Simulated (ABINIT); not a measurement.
YbAs:

```
Yb As
1.0
     0.00000    2.84900    2.84900
     2.84900    0.00000    2.84900
     2.84900    2.84900    0.00000
Yb As
1 1
Direct
  0.00000 0.00000 0.00000
  0.50000 0.50000 0.50000
```

Base run:

* Program: ABINIT 10.8.3 (patched build)
* Functional: LDA
* Potentials or basis: JTH PAW LDA v2.0
* Cutoff: 680 eV
* k mesh: 6 × 6 × 6
* Occupations: fermi-dirac, width 0.05 eV
* Spin: collinear spin, ferromagnetic start
* Starting moments: [1.0, 0.0] μB

Its results: band gap on the k mesh none (metal or under the smearing width); pressure -1.7 GPa; net moment 0.00 μB per cell.

Problem. The run is repeated on the same cell with these changes: k mesh from 6 × 6 × 6 to 3 × 3 × 3. What comes out?

Solution. Band gap on the k mesh none (metal or under the smearing width); pressure -1.3 GPa; net moment 0.00 μB per cell.

Caveats: some runs use coarse meshes; small starting moments can end in a higher magnetic state in this program; spin-orbit coupling is left out, which moves the levels of the heavy elements; without U or exact exchange the f levels are misplaced, which can close gaps and shift moments and volumes.

Of two timed runs behind this (LDA single point; inputs of 2 atoms), the shorter took 30 s of wall time and the longer 2.3 min, on one thread of Arm Neoverse V1. Launch command: `abinit run.abi > log 2>&1`. The hosts were shared, so the times are rough.
